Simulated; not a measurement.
**Does relaxation matter for the field gradients of MgF2 with an F vacancy?**

Start: a supercell of MgF2 (space group Pa-3) built from an entry of the Crystallography Open Database (COD; perhaps a calculated or model structure), with all atoms left at the host's positions.

```
CELL_PARAMETERS angstrom
0.00000 4.76150 4.76150
4.76150 0.00000 4.76150
4.76150 4.76150 0.00000
ATOMIC_POSITIONS crystal
Mg 0.00000 0.00000 0.00000
Mg 0.50000 0.50000 0.50000
Mg 0.00000 0.50000 0.00000
Mg 0.50000 0.00000 0.50000
Mg 0.00000 0.00000 0.50000
Mg 0.50000 0.50000 0.00000
Mg 0.50000 0.00000 0.00000
Mg 0.00000 0.50000 0.50000
F 0.67255 0.67255 0.67255
F 0.67255 0.17255 0.98235
F 0.17255 0.67255 0.48235
F 0.98235 0.67255 0.17255
F 0.48235 0.17255 0.67255
F 0.17255 0.98235 0.67255
F 0.67255 0.48235 0.17255
F 0.32745 0.32745 0.32745
F 0.82745 0.82745 0.82745
F 0.82745 0.32745 0.51765
F 0.32745 0.82745 0.01765
F 0.51765 0.82745 0.32745
F 0.01765 0.32745 0.82745
F 0.32745 0.51765 0.82745
F 0.82745 0.01765 0.32745
```

Atoms are numbered from 1 in the order listed; like atoms form one site, named after its first atom.

Method: Kohn–Sham DFT, PBE, plane waves and PAW, scalar-relativistic, collinear spin, 420 eV cutoff, Γ-centred 4×4×4 k-points, Fermi–Dirac smearing 0.01 eV. Start moments as typed (μB): 0 0 0.5 0 0.5 0 0.5 0 0 0 0 0 0 0 0 0 0 0 0 0 0 0 0 by atom.

The largest force at the start is 0.49 eV/Å. Relaxing the ions at fixed cell moves them by 0.102 Å at most (atom 16, F) and 0.058 Å rms. End positions:

```
CELL_PARAMETERS angstrom
0.00000 4.76150 4.76150
4.76150 0.00000 4.76150
4.76150 4.76150 0.00000
ATOMIC_POSITIONS crystal
Mg 0.00083 0.00083 0.00083
Mg 0.50346 0.50346 0.50346
Mg 0.99540 0.49147 0.01620
Mg 0.50286 0.00201 0.49726
Mg 0.01620 0.99540 0.49147
Mg 0.49726 0.50286 0.00201
Mg 0.49147 0.01620 0.99540
Mg 0.00201 0.49726 0.50286
F 0.66800 0.66800 0.66800
F 0.67687 0.17631 0.97754
F 0.17816 0.66505 0.48217
F 0.97754 0.67687 0.17631
F 0.48217 0.17816 0.66505
F 0.17631 0.97754 0.67687
F 0.66505 0.48217 0.17816
F 0.32126 0.32126 0.32126
F 0.82654 0.82654 0.82654
F 0.83778 0.32393 0.50722
F 0.32862 0.83175 0.01678
F 0.50722 0.83778 0.32393
F 0.01678 0.32862 0.83175
F 0.32393 0.50722 0.83778
F 0.83175 0.01678 0.32862
```

```csv
site,atom,moved (Å),first shell before,first shell after,V_zz before (10²¹ V/m²),η before
Mg1,1,0.014,6 F at 1.95 Å,6 F at 1.94 Å,1.40,0.00
Mg3,3,0.091,5 F at 1.95 Å,5 F at 1.95–2.00 Å,1.61,0.50
Mg4,4,0.023,6 F at 1.95 Å,6 F at 1.93–1.96 Å,1.49,0.01
F9,9,0.075,3 Mg at 1.95 Å,3 Mg at 1.95 Å,-4.63,0.00
F10,10,0.039,3 Mg at 1.95 Å,3 Mg at 1.94–1.96 Å,-4.63,0.02
F11,11,0.046,3 Mg at 1.95 Å,3 Mg at 1.93–1.95 Å,-4.66,0.01
F16,16,0.102,3 Mg at 1.95 Å,3 Mg at 1.95 Å,-3.99,0.00
F17,17,0.015,3 Mg at 1.95 Å,3 Mg at 2.00 Å,-4.64,0.00
F18,18,0.074,3 Mg at 1.95 Å,3 Mg at 1.95–1.96 Å,-4.35,0.13
F19,19,0.031,3 Mg at 1.95 Å,3 Mg at 1.94–1.95 Å,-4.84,0.18
```

Question: What are V_zz and η after the relaxation?

Answer: 

```
site  atom  V_zz after  η after  change of V_zz
 Mg1     1        1.35     0.00           -0.05
 Mg3     3        1.66     0.48           +0.05
 Mg4     4        1.49     0.16            0.00
  F9     9       -4.25     0.00           +0.38
 F10    10       -4.32     0.06           +0.31
 F11    11       -4.92     0.11           -0.26
 F16    16       -3.98     0.00           +0.01
 F17    17       -4.73     0.00           -0.09
 F18    18       -3.96     0.32           +0.39
 F19    19       -4.85     0.31           -0.01
```

The largest change of V_zz is on F18, from -4.35 to -3.96. In per cent, |V_zz| changes by -4 to +3 on Mg, -9 to +6 on F (all sites that start above 0.5). Where |V_zz| stays above 0.1, η moves most on F18, from 0.13 to 0.32. The table leaves out 1 of the 11 sites, with |V_zz| up to 1.51; their tensors move by 0.02 at most along any direction. The statements above cover all sites. The host's own positions weren't relaxed first, so part of the change far from the defect can be the host's relaxation.

The defect repeats with the cell of 23 atoms, so it feels its images: sites between two images don't show the values beside a lone defect, and zeros or small values of η there can come from the images' arrangement. F and Mg carry a gradient in the pure host already, so the values there aren't the defect's effect alone.
Before: The cell keeps the host's lattice, where the PBE pressure is 21 GPa. The neighbours have not yet relaxed around the defect (largest force 0.49 eV/Å), so a real crystal will differ.
After: The relaxation keeps the symmetry of the vacancy's site, so distortions that break it, Jahn–Teller ones too, aren't explored. The cell keeps the host's lattice, where the PBE pressure is 20 GPa.

Of two timed runs behind this (inputs of 23 atoms), the shorter needed 2.1 min of wall time and the longer 6.4 min, on one thread of Arm Neoverse V1. Launch command: `dft run input.yaml --threads 1 --pin off --max-ram 3072MiB --backend cpu --events-out ev --progress --plain --runs-dir out`. The machines were shared, so the times are rough. The program was a development build.
